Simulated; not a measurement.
# LiGa: how well frozen cores do

Does the method matter for LiGa? The same cell, functional and mesh are run with full-potential LAPW, frozen-core PAW and all-electron PAW on datasets made for the crystal.

Computed with an electronic-structure code (DFT r²SCAN, scalar-relativistic, unless a step's input says otherwise).

## Step 1: The system as given

It takes space group Fd-3m (No. 227, cubic). The conventional cell has a = 6.162 Å, b = 6.162 Å, c = 6.162 Å, α = 90.00°, β = 90.00°, γ = 90.00°. Li (site symmetry -43m) is surrounded by 4 Li at 2.67 Å and 4 Ga at 2.67 Å. Ga (site symmetry -43m) has 4 Li at 2.67 Å and 4 Ga at 2.67 Å as nearest neighbours.

Structure file:

```
Li Ga
1.0
     0.00000    3.08091    3.08091
     3.08091    0.00000    3.08091
     3.08091    3.08091    0.00000
Li Ga
2 2
Direct
  0.50000 0.50000 0.50000
  0.75000 0.75000 0.75000
  0.00000 0.00000 0.00000
  0.25000 0.25000 0.25000
```

Structure from a Materials Project entry, not relaxed further.

Atoms are numbered in the order of the input: Li1, Li2, Ga3, Ga4.

## Step 2: Full-potential LAPW

input.yaml reads:

```yaml
crystal:
  lattice:
    - [0.0, 3.0809132218, 3.0809132218]
    - [3.0809132218, 0.0, 3.0809132218]
    - [3.0809132218, 3.0809132218, 0.0]
  atoms:
    - { symbol: Li, position: [0.5, 0.5, 0.5] }
    - { symbol: Li, position: [0.75, 0.75, 0.75] }
    - { symbol: Ga, position: [0.0, 0.0, 0.0] }
    - { symbol: Ga, position: [0.25, 0.25, 0.25] }
kpoints:
  mp_grid: { grid: [12, 12, 12] }
  band_path:
    path:
      - [0.0, 0.0, 0.0]
      - [0.5, 0.0, 0.5]
      - [0.625, 0.25, 0.625]
      - [0.375, 0.375, 0.75]
      - [0.0, 0.0, 0.0]
      - [0.5, 0.5, 0.5]
      - [0.5, 0.25, 0.75]
      - [0.5, 0.0, 0.5]
    npoints: 8
scf:
  occupations: { method: fermi_dirac, width: 0.05 }
hamiltonian:
  xc: r2scan
  pseudopotentials: { kind: all_electron, lapw: { basis_error: 0.0005 } }
output:
  forces: true
  stress: true
  eigenvalues: true
  populations: true
  dos: { projected: true, de: 0.2, e_range: [-14, 8] }
```

## Step 3: Frozen-core PAW

input.yaml, as its differences from that of step 2:

```diff
@@ -27,3 +27,3 @@
   xc: r2scan
-  pseudopotentials: { kind: all_electron, lapw: { basis_error: 0.0005 } }
+  pseudopotentials: { kind: paw }
 output:
@@ -32,3 +32,5 @@
   eigenvalues: true
+  efg: { contact_densities: true }
   populations: true
+  bader: true
   dos: { projected: true, de: 0.2, e_range: [-14, 8] }
```

## Step 4: All-electron PAW on datasets made for the crystal

input.yaml, as its differences from that of step 3:

```diff
@@ -27,3 +27,3 @@
   xc: r2scan
-  pseudopotentials: { kind: paw }
+  pseudopotentials: { kind: all_electron, datasets: crystal }
 output:
@@ -33,4 +33 @@
   efg: { contact_densities: true }
-  populations: true
-  bader: true
-  dos: { projected: true, de: 0.2, e_range: [-14, 8] }
```

(Steps that only read results are left out.)

Q: Predict the outcome of this session. Wanted: pressure; gap; Bader charges.

As calculated:

| quantity | value |
| --- | --- |
| pressure | LAPW 0.21, PAW 0.21, crystal datasets 0.22 GPa |
| gap (LAPW) | none |
| Bader charges (PAW) | Li1 +0.85, Ga3 -0.85 e |

What this shows: The pressure is within half a GPa of zero, so the volume is close to equilibrium at this level. Bands cross the Fermi level: the crystal is a metal at this level. Ga 4p carries the largest share, 44 %, of the projected states within 0.3 eV of the Fermi level. The projection holds only the free atom's occupied shells (Li 2s, Ga 4s, Ga 4p in this range). PAW lies less than 0.01 GPa from LAPW in pressure.

Run times: 3 timed runs behind this (inputs of 4 atoms) took 32 to 47 s of wall time each, on one thread (processor not recorded). The program was a development build.
